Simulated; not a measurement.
**Debugging a calculation of Ti3C2**

Intended: Ti3C2, PBE, plane waves and PAW. The input:

```yaml
crystal:
  lattice:
    - [3.0666049652, 0.0, 0.0]
    - [-1.5333024826, 2.6557578032, 0.0]
    - [0.0, 0.0, 15.11715007]
  atoms:
    - { symbol: Ti, position: [0.3538726924, 0.6229995527, 0.840161098] }
    - { symbol: Ti, position: [0.6395588933, 0.2758091569, 0.3425551503] }
    - { symbol: Ti, position: [0.6916967319, 0.3563646051, 0.1535639965] }
    - { symbol: Ti, position: [0.4357351359, 0.7194156827, 0.6632095925] }
    - { symbol: Ti, position: [-0.0266817003, -0.0092231649, 0.0065126408] }
    - { symbol: Ti, position: [0.0091727164, 0.005895648, 0.5011600474] }
    - { symbol: C, position: [0.599098118, 0.2614161411, 0.914089485] }
    - { symbol: C, position: [0.2753489407, 0.5476250588, 0.4060323707] }
    - { symbol: C, position: [0.6339334517, 0.2864263601, 0.5842827626] }
    - { symbol: C, position: [0.4235382041, 0.7434795842, 0.089520492] }
basis:
  ecutwfc: 420
kpoints:
  mp_grid: { grid: [6, 6, 2] }
hamiltonian:
  xc: pbe
scf:
  occupations: { method: gaussian, width: 0.1 }
output:
  forces: true
  stress: true
  eigenvalues: true
relax:
  adjacent_minimum: "off"
  f_tol: 0.005
  max_steps: 2
  cell: { stress_tol: 0.05 }
```

Command:

```bash
dft run input.yaml --threads 2 --pin off --max-ram 5120MiB --backend cpu --events-out ev --progress --plain --runs-dir out
```

The program printed (HF is the Harris–Foulkes energy, dr2 the density residual in eV):

```text
Pseudopotential: Ti, paw, valence charge 12, recommended cutoff 420 eV (normal)
Pseudopotential: C, paw, valence charge 4, recommended cutoff 420 eV (normal)
Crystal: 10 atoms, lattice volume = 123.116 Å³
Basis set: ecut = 420 eV, 2379 PW (Γ), exchange–correlation on 48×48×216 points (8 copies of the dense FFT grid, shifted against one another)
Bands: 54, of which v1, the nominal top of the filled ones, is band 44 counted from 1 (43 counted from 0)
Symmetry: 1 space group operations
Space group: P1 (ITA 1), of the structure as read, at distance tolerance 5.0e-5 Å
k-points: 40 of 72 (time reversal used)
Initial density: superposition of atomic densities, corrected by the library's trained network
SCF iter   1: HF=-16006.615300 eV  Δρ=7.73e-3  dr2=8.27e-2
SCF iter   2: HF=-16006.608848 eV  Δρ=4.32e-3  dr2=3.13e-2
SCF iter   3: HF=-16006.607437 eV  Δρ=1.29e-3  dr2=4.90e-3
SCF iter   4: HF=-16006.607048 eV  Δρ=4.88e-4  dr2=1.16e-3
   ...
SCF 1 converged in 9 iterations: F = -16006.606935 eV  dr2 = 1.12e-8
relax step   1: F+E_penalty+E_count = -16006.60693524 eV  Δ(F+E_penalty+E_count) = +0.000e0 eV  max|allowed force component| = 3.338e0 eV/Å  Δτ_max = 0.0000 Å  P = +5.650 GPa  Ω = 123.116 Å³  (9 SCF iters, dr2 threshold 1.00e-7 eV, accepted)
Crystal: 10 atoms, lattice volume = 122.935 Å³
Basis set: ecut = 420 eV, 2383 PW (Γ), exchange–correlation on 48×48×216 points (8 copies of the dense FFT grid, shifted against one another)
Initial density: handed on by an earlier stage of this run
SCF iter  12: HF=-16008.375596 eV  Δρ=6.03e-7  dr2=1.78e-9
SCF iter  13: HF=-16008.375596 eV  Δρ=2.44e-7  dr2=1.56e-10
SCF iter  14: F=-16008.375596 eV  HF=-16008.375596 eV  Δρ=1.24e-7  dr2=2.63e-11
SCF 2 converged in 14 iterations: F = -16008.375596 eV  dr2 = 2.63e-11
relax step   2: F+E_penalty+E_count = -16008.37559581 eV  Δ(F+E_penalty+E_count) = -1.769e0 eV  max|allowed force component| = 1.840e0 eV/Å  Δτ_max = 0.1957 Å  P = +3.375 GPa  Ω = 122.935 Å³  energy of the carried Pulay correction = +2.035e-4 eV  (14 SCF iters, accepted)
Step failed. What follows is not a result of the run: it is the report of the last solve that finished, which converged after 14 SCF iterations.
Free energy (F): -16008.375596 eV
E sigma→0 (E₀):  -16008.368905 eV
Entropy (-TS):   -0.013381 eV (-1.338 meV/atom)
Fermi energy:    13.461916 eV
--- Forces (eV/Å), atoms counted from 1 ---
  atom   1  Ti    -0.93330814    -0.21012824    -0.38572133
  atom   2  Ti     0.00284319    -1.05584810    -0.62642602
  atom   3  Ti     0.56096493     1.12838876     0.37015260
  atom   4  Ti    -0.19940500    -0.77868675     0.03372755
  atom   5  Ti     1.22260350     0.64528635    -0.36427569
  atom   6  Ti    -0.28434224    -1.29223494    -0.29897950
  atom   7  C      0.92329062     0.23280747     0.20179297
  atom   8  C      0.08830514     1.82699006     0.46908186
  atom   9  C      0.37801017     1.34309419     0.40432028
  atom  10  C     -1.75896214    -1.83966908     0.19632822
--- Stress (GPa, compression-positive) ---
        2.251683       0.171110      -0.122790
        0.171110       2.918172      -0.471426
       -0.122790      -0.471426       4.413698
  P = ⅓ Tr σ = 3.1945 GPa (31.945 kbar)
```

**Question.** Which fault does the input hold?
A. Starting moments far too small
B. An SCF threshold too tight for the iterations allowed
C. A relaxation cut at too few steps
D. No empty bands beside a smearing
E. An unconverged density accepted at the iteration limit

**Answer.** C. Forces or stress still stood over their tolerances at the last step allowed. The cure is more steps.

Fix:

```diff
 relax:
-  max_steps: 2
+  max_steps: 100
```

The mended run converges, with no gap, a pressure of 0.00 GPa.

Time of the mended run: 4.7 min on 2 threads of Intel(R) Xeon(R) Processor @ 2.70GHz (shared host), peak memory 0.56 GiB.